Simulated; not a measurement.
## Run on MnNi3 (Pm-3m) — spiral at q = 0

Level of theory: DFT, PBE, all-electron LAPW, scalar-relativistic.

Command: `dft run input.yaml --threads 2 --pin off --max-ram 6144MiB --backend cpu --events-out ev --progress --plain --runs-dir out`

```yaml
crystal:
  lattice:
    - [3.593, 0.0, 0.0]
    - [0.0, 3.593, 0.0]
    - [0.0, 0.0, 3.593]
  atoms:
    - { symbol: Mn, position: [0.0, 0.0, 0.0], spin: 3.3, spin_axis: [1.0, 0.0, 0.0] }
    - { symbol: Ni, position: [0.0, 0.5, 0.5], spin: 0.6, spin_axis: [1.0, 0.0, 0.0] }
    - { symbol: Ni, position: [0.5, 0.0, 0.5], spin: 0.6, spin_axis: [1.0, 0.0, 0.0] }
    - { symbol: Ni, position: [0.5, 0.5, 0.0], spin: 0.6, spin_axis: [1.0, 0.0, 0.0] }
magnetization:
  noncollinear: true
  spin_spiral: { q: [0.0, 0.0, 0.0] }
kpoints:
  mp_grid: { grid: [8, 8, 8] }
scf:
  occupations: { method: fermi_dirac, width: 0.03 }
  lower_state_search: "off"
hamiltonian:
  xc: pbe
  pseudopotentials: { kind: all_electron, lapw: { basis_error: 0.001 } }
output:
  eigenvalues: false
```

Log:

```
settings of this run that can trade accuracy for cost: output.eigenvalues: false. Do not mix this run's numbers with those of runs without the same settings; the input reference describes each key
LAPW: plane waves up to 8.807 Å⁻¹, error target 1.0e-3 eV per atom; small_component_spin mean_spin; Mn in spheres of 1.270 Å, 15 of its electrons in bands, Dirac shells []; Ni in spheres of 1.270 Å, 18 of its electrons in bands, Dirac shells [] (how accurate: hamiltonian.pseudopotentials.lapw.basis_error, Limitations)
Engine: dft
Pseudopotentials: kind: all_electron
Pseudopotential: Mn, LAPW, valence charge 15, lapw/all_electron/scalar/gaussian/Mn, Koelling and Harmon's equation, gaussian nucleus
Pseudopotential: Ni, LAPW, valence charge 18, lapw/all_electron/scalar/gaussian/Ni, Koelling and Harmon's equation, gaussian nucleus
Functional definition: PBE
  parameter kappa = 0.804
  parameter beta = 0.06672455060314922
  exchange = pbe_x(kappa = kappa, mu = beta*pi^2/3)
  correlation = pbe_c(beta = beta)
Crystal: 4 atoms, lattice volume = 46.384 Å³
Basis set: ecut = 295.5172218327163 eV, 515 PW (Γ), exchange–correlation at level 2
Bands: 84, of which v1, the nominal top of the filled ones, is band 69 counted from 1 (68 counted from 0)
Symmetry: 48 space group operations
k-points: 35 of 512
Spin spiral: q = (0, 0, 0) of the reciprocal vectors; moments are told in the frame that turns with it, a site's in that at the site
Non-local potential: Mn, projectors of the file, none
Non-local potential: Ni, projectors of the file, none
Initial density: superposition of atomic densities (chi_scale 0.1, normalization cell)
Starting moments: Σ|m| = 5.1 μB on 4 of 4 sites
Initial wavefunctions: plane waves of lowest kinetic energy (no species holds an atomic orbital)
Functional: x = pbe(κ = 0.804, μ = 0.2195149727645171), c = pbe(β = 0.06672455060314922)
iter 1 solved again at ethr=4.85e-3 eV; its pass at ethr=1.00e-1 eV (dr2=3.35e0 eV) is discarded
SCF iter   1: F=—  HF=-155677.538736 eV  |F-HF|=—  |Δ(HF+E_count)|=         —  Δρ=6.02e-2  dr2=3.35e0  dr2_m=1.48e-1  ethr=4.85e-3  |M|=3.55e0 ∫|m|=3.72e0 μB  β_m=0.30  ⟨swp⟩=2.0  Hψ=20965  notcnv=0
preconditioner: auto → Kerker (q_TF=auto, 2.915 Å⁻¹)  [metal: Δε(μ)=0.005 eV  Ē_g=6.263 eV  σ=0.030 eV  W_gap=0.05  n_scr=18 (ndim 8)  ℏωp=33.2 eV  f_vac=0.000  D(μ)=7.44/eV (n_scr^D=122)]
spin=Noncollinear: Kerker preconditioning applied to the charge; magnetization (m_x, m_y, m_z) channels mix plain (no charge-response kernel on spin).
SCF iter   2: F=—  HF=-155682.889879 eV  |F-HF|=—  |Δ(HF+E_count)|=    5.35e0  Δρ=1.88e-1  dr2=3.33e1  dr2_m=1.03e0  ethr=4.85e-3  |M|=3.71e0 ∫|m|=3.87e0 μB  β_m=0.30  ⟨swp⟩=2.3  Hψ=9012  notcnv=0
iter 3 solved again at ethr=1.36e-4 eV; its pass at ethr=4.85e-3 eV (dr2=9.40e-2 eV) is discarded
SCF iter   3: F=—  HF=-155676.935656 eV  |F-HF|=—  |Δ(HF+E_count)|=    5.95e0  Δρ=2.42e-2  dr2=9.41e-2  dr2_m=6.22e-2  ethr=1.36e-4  |M|=4.39e0 ∫|m|=4.60e0 μB  β_m=0.30  ⟨swp⟩=2.0  Hψ=15383  notcnv=0
[...]
the basis was enlarged: its passes take 8.9 MiB over the memory plan, 2 of 2 planned eigensolver slots
[...]
SCF iter  10: F=—  HF=-155677.141315 eV  |F-HF|=—  |Δ(HF+E_count)|=   8.03e-4  Δρ=1.96e-3  dr2=2.66e-4  dr2_m=4.10e-4  ethr=2.53e-7  |M|=5.01e0 ∫|m|=5.44e0 μB  β_m=0.43  ⟨swp⟩=2.0  Hψ=8501  notcnv=0
SCF iter  11: F=—  HF=-155677.141732 eV  |F-HF|=—  |Δ(HF+E_count)|=   4.17e-4  Δρ=5.53e-4  dr2=1.49e-4  dr2_m=3.25e-5  ethr=2.53e-7  |M|=5.03e0 ∫|m|=5.46e0 μB  β_m=0.56  ⟨swp⟩=3.0  Hψ=8638  notcnv=0
SCF iter  12: F=—  HF=-155677.141775 eV  |F-HF|=—  |Δ(HF+E_count)|=   4.28e-5  Δρ=1.08e-4  dr2=1.38e-5  dr2_m=9.71e-8  ethr=2.17e-7  |M|=5.04e0 ∫|m|=5.48e0 μB  β_m=0.78  ⟨swp⟩=2.0  Hψ=8499  notcnv=0
SCF iter  13: F=—  HF=-155677.141776 eV  |F-HF|=—  |Δ(HF+E_count)|=   1.28e-6  Δρ=7.98e-5  dr2=3.20e-6  dr2_m=4.71e-7  ethr=2.00e-8  |M|=5.04e0 ∫|m|=5.48e0 μB  β_m=0.78  ⟨swp⟩=2.0  Hψ=8497  notcnv=0
SCF iter  14: F=—  HF=-155677.141774 eV  |F-HF|=—  |Δ(HF+E_count)|=   2.45e-6  Δρ=4.77e-5  dr2=2.19e-6  dr2_m=1.06e-7  ethr=4.63e-9  |M|=5.04e0 ∫|m|=5.48e0 μB  β_m=0.89  ⟨swp⟩=2.6  Hψ=8532  notcnv=0
SCF iter  15: F=—  HF=-155677.141773 eV  |F-HF|=—  |Δ(HF+E_count)|=   3.69e-7  Δρ=6.80e-6  dr2=4.47e-8  dr2_m=5.81e-10  ethr=3.18e-9  |M|=5.04e0 ∫|m|=5.48e0 μB  β_m=0.81  ⟨swp⟩=2.0  Hψ=8497  notcnv=0
SCF iter  16: F=-155677.141773 eV  HF=-155677.141773 eV  |F-HF|=5.70e-9  |Δ(HF+E_count)|=   1.04e-8  Δρ=1.04e-6  dr2=9.88e-10  dr2_m=8.42e-11  ethr=6.48e-11  |M|=5.04e0 ∫|m|=5.48e0 μB  ⟨swp⟩=2.0  Hψ=8497  notcnv=0
SCF 1 converged in 16 iterations: F = -155677.141773 eV  dr2 = 9.88e-10
SCF converged after 16 iterations
Magnetization: |M| = 5.0390 μB,  M = (+5.0390, -0.0000, +0.0000) μB
Absolute magnetization: 5.4785 μB (∫|m|)
  site 0: m = (+3.3399, -0.0000, +0.0000) μB, |m| = 3.3399 μB  (R = 1.27 Å)
  site 1: m = (+0.5856, -0.0000, +0.0000) μB, |m| = 0.5856 μB  (R = 1.27 Å)
  site 2: m = (+0.5856, -0.0000, +0.0000) μB, |m| = 0.5856 μB  (R = 1.27 Å)
  site 3: m = (+0.5856, -0.0000, +0.0000) μB, |m| = 0.5856 μB  (R = 1.27 Å)
Free energy (F): -155677.141773 eV
Harris-Foulkes:  -155677.141773 eV  (|F-HF|=5.70e-9)
Internal energy: -155677.131886 eV  (E = F + TS)
E sigma→0 (E₀):  -155677.136830 eV
Entropy (-TS):   -0.009887 eV (-2.472 meV/atom)
Fermi energy:    17.410315 eV
--- Per-component energies (eV) ---
  E_band       = -1081.722213
  E_kinetic    = 158062.615340
  E_xc         = -6616.716789
  E_electrostatic = -307123.030437  (all electrons and nuclei)
  E_smearing   = -0.009887  (= −TS)
  E_closure    = 0.000000  (closes the sum)
  E_atoms      = -155646.004031  (free atoms, spherical and without spin; not in F)
  Σ components = -155677.141773   (vs F -155677.141773, Δ=0.00e0)
  Basis errors (estimates in eV, not in F): energy 2.4e-4 per atom: plane waves 2.0e-4 (9.9e-5 summed), levels above the bands 7.0e-94, relativity 6.3e-9, radial functions 4.6e-5, core shells 8.9e-9; eigenvalues (radial functions only) 5.4e-7; not estimated: angular momenta, meshes, grids; target (lapw.basis_error) 1.0e-3; muffin-tin radii Mn 1.270 Å, Ni 1.270 Å
settings of this run that can trade accuracy for cost: output.eigenvalues: false. Do not mix this run's numbers with those of runs without the same settings; the input reference describes each key
```

Site moments (μB): Mn1 3.34, Ni2 0.59, Ni3 0.59, Ni4 0.59. Cell moment 5.04 μB in the turning frame.

The runs typed with the search for lower states off end where their start leads. The magnetic state is the one that this cell and start allow. It needn't be the compound's measured order, which may need a larger cell or be absent.

It took 110 s on 2 threads of Intel(R) Xeon(R) 6975P-C (Granite Rapids), on a shared host, peak memory 1.3 GiB.
